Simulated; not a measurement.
A calculation with the unnamed code. Plane-wave DFT: natural occupations of the f shells on orthogonalised atomic orbitals at the end of the run, rising, by spin; atoms or cell relaxed as the task says.

```
cell
1.0
     0.0000    0.0000   -7.0074
     0.0000    7.0074    0.0000
     7.0074    0.0000    0.0000
Cu Ni Yb Gd
16 4 3 1
Direct
  0.1318 0.6256 0.8794
  0.1236 0.1256 0.3773
  0.6190 0.6267 0.3750
  0.6238 0.1275 0.8729
  0.8782 0.3758 0.8745
  0.8758 0.8810 0.3739
  0.3776 0.3775 0.3724
  0.3746 0.8736 0.8793
  0.8748 0.6224 0.1252
  0.8768 0.1235 0.6192
  0.3762 0.6248 0.6186
  0.3765 0.1237 0.1239
  0.1227 0.3805 0.1231
  0.1235 0.8771 0.6233
  0.6236 0.3757 0.6224
  0.6248 0.8756 0.1186
  0.2479 0.2445 0.7507
  0.2487 0.7500 0.2506
  0.7508 0.2500 0.2478
  0.7507 0.7522 0.7508
  0.5002 0.9979 0.5000
  0.4969 0.4973 0.9941
  0.0001 0.9988 0.0038
  0.0035 0.5047 0.5014
```

Starting moments (μB): Yb number 1 -1, Yb number 2 -1, Yb number 3 -1, Gd -7; others 0.

- cell charge: 0 e
- spin: collinear
- scf start: searched state
- lower state search: off
- functional: PBE
- wave cutoff: 420 eV
- k mesh: 4, 4, 4
- k shift: 0, 0, 0 mesh steps
- gaussian smearing: 0.05 eV
- task: relax cell and atoms

Question: How are the f shells occupied at the end?

Answer: 

```csv
shell atom,shell element,shell spin,shell occupation 1 (e),shell occupation 2 (e),shell occupation 3 (e),shell occupation 4 (e),shell occupation 5 (e),shell occupation 6 (e),shell occupation 7 (e)
21,Yb,up,0.97,0.97,0.97,0.98,0.98,0.98,0.98
21,Yb,down,0.97,0.97,0.97,0.98,0.98,0.98,0.98
22,Yb,up,0.97,0.97,0.97,0.98,0.98,0.98,0.98
22,Yb,down,0.97,0.97,0.97,0.98,0.98,0.98,0.98
23,Yb,up,0.97,0.97,0.97,0.98,0.98,0.98,0.98
23,Yb,down,0.97,0.97,0.97,0.98,0.98,0.98,0.98
24,Gd,up,0.02,0.02,0.02,0.02,0.02,0.02,0.02
24,Gd,down,1,1,1,1,1,1,1
```

Caveats: 4f shell without a U, which puts 4f levels too near the Fermi level; Gd without a U keeps its half-filled shell, but its 4f levels lie too near the Fermi level; occupations loosely converged; open f or d shells may hold a state above the lowest.

The PBE cell relaxation behind this (24 atoms in its input) needed 13 min (wall time) on 8 threads of Intel Xeon 6975P-C (Granite Rapids), with a peak memory of 7.3 GiB. Launch command: `dft run input.yaml --threads 8 --pin off --max-ram 14336MiB --backend cpu --events-out ev --progress --plain --runs-dir out`. The host was shared with other jobs. The program was a development build.
